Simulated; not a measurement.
The system is TaRu.

```
Ta Ru
1.0
     3.18700    0.00000    0.00000
     0.00000    3.18700    0.00000
     0.00000    0.00000    3.18700
Ta Ru
1 1
Cartesian
  1.5935 1.5935 1.5935
  0.0000 0.0000 0.0000
```

Program: an electronic-structure code. Alike in all runs: potentials or basis built-in PAW; cell as given; smearing fermi-dirac 0.05 eV.

Order these runs on this cell by their pressure, lowest first.
A. level BLYP; spin off; k mesh 8 × 8 × 8; cutoff (eV) 420; points for each segment of the path 14; mesh quality not flagged
B. level LDA; spin off; k mesh 5 × 5 × 5; cutoff (eV) 420; mesh quality coarse
C. level r2SCAN; spin off; k mesh 5 × 5 × 5; cutoff (eV) 500; mesh quality coarse
D. level PBEsol; spin SOC, no magnetisation; k mesh 8 × 8 × 8; cutoff (eV) 420; points for each segment of the path 14; mesh quality not flagged

B (-16.6 GPa), D (-10.9 GPa), C (-8.0 GPa), A (6.3 GPa).

Caveats: some runs use coarse meshes; the PAW data sets come from PBE, with cores solved anew for the run's functional, which leaves a small shift of forces and pressure; the density of states is complete only up to the lowest level of the last band computed (some runs); the potentials were made for another functional, which shifts forces and pressure (some runs).

Not every run made on this cell is shown here.

Run times: 4 timed runs behind this (inputs of 2 atoms) needed 1 to 9.5 s of wall time each, on 2 threads of AMD EPYC 7R43 (Zen 3) or Arm Neoverse V1. Among them: BLYP band structure, 1.7 s; PBEsol band structure with spin-orbit coupling, 9.5 s. Each time covers all that its run computed. The hosts were shared, and the program was a development build.
